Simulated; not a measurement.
Density of states of Al3Cu (P4/mmm, a = 2.803 Å, b = 2.803 Å, c = 7.676 Å, α = 90.00°, β = 90.00°, γ = 90.00°), in states per eV and primitive cell, averaged over bins of 0.4 eV. Method: DFT PBE, scalar-relativistic, plane waves, PAW.

Plane waves to 420 eV, a k mesh through Γ of 16×16×6 on the computed 4-atom cell and Gaussian smearing (0.10 eV); no spin polarisation.

The cell is relaxed at this level. The states (both spins) are summed by tetrahedra on a 24×24×9 mesh at the self-consistent density. Energies are bin centres; the table starts no lower than −8 eV and ends at 6 eV, or lower where the solved bands end.

It is a metal at this level.

```csv
E − E_F (eV),total,Al 3p,Cu 3d,Al 3s,Cu 4s
-7.85,0.79,0.46,0.02,0.25,0.06
-7.45,0.86,0.50,0.03,0.26,0.07
-7.05,0.94,0.54,0.05,0.28,0.07
-6.65,1.03,0.58,0.09,0.29,0.07
-6.25,1.19,0.63,0.16,0.33,0.07
-5.85,1.24,0.60,0.25,0.32,0.07
-5.45,1.71,0.64,0.54,0.45,0.06
-5.05,2.21,0.68,1.01,0.45,0.06
-4.65,2.59,0.68,1.54,0.30,0.06
-4.25,6.39,1.12,5.01,0.17,0.06
-3.85,4.97,0.76,4.06,0.08,0.04
-3.45,8.21,0.63,7.30,0.21,0.04
-3.05,2.94,0.75,1.92,0.20,0.04
-2.65,1.76,0.78,0.73,0.20,0.03
-2.25,1.60,0.87,0.48,0.19,0.04
-1.85,1.58,0.85,0.34,0.29,0.06
-1.45,1.71,0.91,0.29,0.37,0.09
-1.05,1.61,0.91,0.19,0.37,0.08
-0.65,1.41,0.82,0.13,0.33,0.06
-0.25,1.44,0.85,0.10,0.34,0.05
0.15,1.22,0.73,0.07,0.28,0.04
0.55,1.22,0.71,0.07,0.27,0.07
0.95,1.45,0.77,0.07,0.36,0.10
1.35,1.54,0.76,0.07,0.44,0.11
1.75,1.70,0.87,0.06,0.46,0.10
2.15,1.61,0.85,0.05,0.41,0.09
2.55,1.65,0.86,0.05,0.41,0.10
2.95,1.69,0.89,0.04,0.40,0.10
3.35,1.81,0.97,0.04,0.41,0.10
3.75,1.84,1.00,0.03,0.39,0.10
4.15,1.70,0.91,0.02,0.35,0.09
```

The columns after the total are the Löwdin projections on the occupied valence shells of the potentials. The rest of the total lies in shells that are empty in the free atom, which aren't projected, and between the atoms.

Whether Al3Cu exists in this form wasn't checked.

Cost: 3 timed runs behind this took 1.9 to 36 s of wall time each, on one thread of Intel Xeon 6975P-C (Granite Rapids), where recorded. Of these: PBE single point, 36 s. Launch command of the longest: `dft run input.yaml --threads 1 --pin off --max-ram 2560MiB --backend cpu --events-out ev --progress --plain --runs-dir out`. Some hosts were shared, and the program was a development build.
